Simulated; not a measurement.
## Relaxing K2Sn2O3

All numbers below come from DFT PBE, scalar-relativistic, plane waves, PAW. Cutoff 420 eV, Γ-centred k mesh, Gaussian smearing, no spin polarisation in the final step.

The start is a database structure of K2Sn2O3, space group R-3m (No. 166).

```yaml
crystal:
  lattice:
    - [3.00050, 1.73234, 4.77567]
    - [-3.00050, 1.73234, 4.77567]
    - [0.00000, -3.46468, 4.77567]
  atoms:
    - { symbol: K, position: [0.00000, 0.00000, 0.00000] }
    - { symbol: K, position: [0.50000, 0.50000, 0.50000] }
    - { symbol: Sn, position: [0.24013, 0.24013, 0.24013] }
    - { symbol: Sn, position: [0.75987, 0.75987, 0.75987] }
    - { symbol: O, position: [0.00000, 0.00000, 0.50000] }
    - { symbol: O, position: [0.50000, 0.00000, 0.00000] }
    - { symbol: O, position: [0.00000, 0.50000, 0.00000] }
```

Steps on the 6×6×6 mesh (7 atoms). 4 of 4 steps are shown, and the free energy counts from the last. Trial steps that were taken back and renewals of the plane-wave basis can be among the rows.

| step | ΔF (meV/atom) | V (Å³/atom) | P (GPa) | largest force component (eV/Å) |
| --- | --- | --- | --- | --- |
| 1 | 13.6 | 21.28 | 3.49 | 0.937 |
| 2 | 2.8 | 22.28 | 0.44 | 0.166 |
| 3 | 2.4 | 22.31 | 0.04 | 0.001 |
| 4 | 0.0 | 22.31 | 0.20 | 0.003 |

A final relaxation ran on a 6×6×6 mesh. The relaxed crystal, R-3m (No. 166):

```cif
data_structure
_symmetry_space_group_name_H-M 'R-3m:H'
_symmetry_Int_Tables_number 166
_cell_length_a 6.1372
_cell_length_b 6.1372
_cell_length_c 14.4457
_cell_angle_alpha 90.000
_cell_angle_beta 90.000
_cell_angle_gamma 120.000
_cell_volume 471.21
loop_
_atom_site_label
_atom_site_type_symbol
_atom_site_symmetry_multiplicity
_atom_site_Wyckoff_symbol
_atom_site_fract_x
_atom_site_fract_y
_atom_site_fract_z
_atom_site_occupancy
K1 K 3 a 0.00000 0.00000 0.00000 1
K2 K 3 b 0.33333 0.66667 0.16667 1
Sn1 Sn 6 c 0.33333 0.66667 0.90731 1
O1 O 9 d 0.16667 0.33333 0.83333 1
```

```json
{"Volume per atom": "22.44 Å³", "Density": "3.84 g/cm³", "Energy over the elements": "-1.429 eV/atom", "Gap on the 6×6×6 mesh": "1.24 eV"}
```

Energies over the elements count from the elements' standard structures at the same level (O₂ as a molecule), with no empirical corrections.

The final run used a 6×6×6 mesh on its 7-atom cell and 0.02 eV smearing.

Symmetry constrained the relaxation, so the result can be a saddle point.

Cost: 3 runs of about 2.1 core-minutes in all, on Arm Neoverse V2 (shared hosts).